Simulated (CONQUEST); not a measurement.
Crystal: GaN.

```xyz
16
Lattice="3.2115 0.0000 0.0000 0.0000 5.5625 0.0000 0.0000 0.0000 10.3568" Properties=species:S:1:pos:R:3 pbc="T T T"
Ga    0.0000    0.0000    2.2177
Ga    1.6058    2.7813    2.2177
Ga    0.0000    1.8542    9.9700
Ga    1.6058    4.6355    9.9700
Ga    0.0000    3.7084    4.7916
Ga    1.6058    0.9271    4.7916
Ga    0.0000    0.0000    7.3962
Ga    1.6058    2.7813    7.3962
N     0.0000    0.0000    9.3933
N     1.6058    2.7813    9.3933
N     0.0000    1.8542    6.7967
N     1.6058    4.6355    6.7967
N     0.0000    0.0000    4.2148
N     1.6058    2.7813    4.2148
N     0.0000    3.7084    1.6183
N     1.6058    0.9271    1.6183
```

The cell is a database's computed one.

```yaml
Program: CONQUEST 1.3
Task: single point
Functional: PBE
Potentials_or_basis: PseudoDojo NC PBE, DZP, grid cutoff 150 Ha
k_mesh: 8 × 5 × 3
Occupations: fermi-dirac, width 0.05 eV
Spin: no spin polarisation
```

On this cell: pressure 3.6 GPa; largest force 0.522 eV/Å; band gap on the k mesh 0.85 eV.

The same run follows on a disturbed copy (atoms moved at random, drawn with an rms of 0.05 Å):

```
Ga N
1.0
     3.21154    0.00000    0.00000
     0.00000    5.56255    0.00000
     0.00000    0.00000   10.35684
Ga N
8 8
Direct
  0.48987 0.49527 0.21610
  0.98987 0.99527 0.21610
  0.00487 0.33941 0.96438
  0.50487 0.83941 0.96438
  0.00717 0.66753 0.46489
  0.50717 0.16753 0.46489
  0.01092 0.99850 0.71054
  0.51092 0.49850 0.71054
  0.00738 0.00215 0.90580
  0.50738 0.50216 0.90580
  0.49809 0.83025 0.65642
  0.99809 0.33025 0.65642
  0.00231 0.99963 0.40571
  0.50231 0.49963 0.40571
  0.01958 0.65724 0.15503
  0.51958 0.15724 0.15503
```

What does the disturbed cell give?

The energy moves by +11.8 meV/atom; pressure 3.4 GPa; largest force 1.469 eV/Å; band gap on the k mesh 0.84 eV.

Forces in eV/Å, atoms in the order of the input:
```
Ga   1.355 -0.447 -0.350
Ga   1.355 -0.447 -0.350
Ga   0.032 -0.188  0.134
Ga   0.032 -0.188  0.134
Ga  -0.154 -0.070  0.061
Ga  -0.154 -0.070  0.061
Ga  -0.576 -0.049  0.879
Ga  -0.576 -0.049  0.879
N   -0.102  0.231  0.032
N   -0.102  0.231  0.032
N    0.529  0.056 -0.940
N    0.529  0.056 -0.940
N    0.221  0.029  0.684
N    0.221  0.029  0.684
N   -1.298  0.429 -0.496
N   -1.298  0.429 -0.496
```

Stress tensor (GPa, compression positive):
```
 2.73 -2.96  0.90
-2.96  0.38 -1.80
 0.90 -1.80  6.96
```

Caveats: the box holds several primitive cells, so bands are folded and the points are those of the box's own zone; the basis of atomic orbitals isn't converged, which shifts pressures, moduli and gaps.

Cost: of two timed runs behind this (PBE single point), the shorter needed 5.4 min of wall time and the longer 5.8 min, on one thread of AMD EPYC 9B14 (Zen 4). Launch command: `OMP_NUM_THREADS=1 Conquest`. The hosts were shared with other jobs.
